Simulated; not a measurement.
Before relaxation, W put at a top Si site (Si2W, I4/mmm (No. 139), (0 0 1) face):

```
CELL_PARAMETERS angstrom
3.20250 0.00000 0.00000
0.00000 3.20250 0.00000
0.00000 0.00000 25.49489
ATOMIC_POSITIONS crystal
Si 0.00000 0.00000 0.33340
W 0.50000 0.50000 0.38414
Si 0.00000 0.00000 0.43487
Si 0.50000 0.50000 0.48443
W 0.00000 0.00000 0.53486
Si 0.50000 0.50000 0.58416
W 0.50000 0.50000 0.69164
```

Computed with an electronic-structure code, DFT PBEsol, scalar-relativistic, plane waves, PAW. Cutoff 420 eV; k points 9×9×1 on the computed 7-atom cell (Γ-centred); Gaussian smearing, width 0.10 eV; collinear spin from starting moments 0 0 0 0 0 0 4 μB. A dipole correction removes the field between periodic images along c.

Atoms 1, 2, 3 (counted from 1) are held. The cell is fixed. Force threshold 0.03 eV/Å.

(1) Where does it end?

The end is the local minimum or symmetric point that this start leads to. The slab is only 6.5 Å thick, so the energy isn't converged with thickness.

Spin-orbit coupling is left out, which matters for the bands of heavy elements.

Answers

(1) The energy falls by 0.540 eV in 5 steps, to:

```yaml
crystal:
  lattice:
    - [3.20250, 0.00000, 0.00000]
    - [0.00000, 3.20250, 0.00000]
    - [0.00000, 0.00000, 25.49489]
  atoms:
    - { symbol: Si, position: [0.00000, 0.00000, 0.33340] }
    - { symbol: W, position: [0.50000, 0.50000, 0.38414] }
    - { symbol: Si, position: [0.00000, 0.00000, 0.43487] }
    - { symbol: Si, position: [0.50000, 0.50000, 0.48472] }
    - { symbol: W, position: [0.00000, 0.00000, 0.53496] }
    - { symbol: Si, position: [0.50000, 0.50000, 0.58563] }
    - { symbol: W, position: [0.50000, 0.50000, 0.67849] }
```

Cost: 1 run of about 4.4 core-minutes, on Arm Neoverse V2 (shared hosts).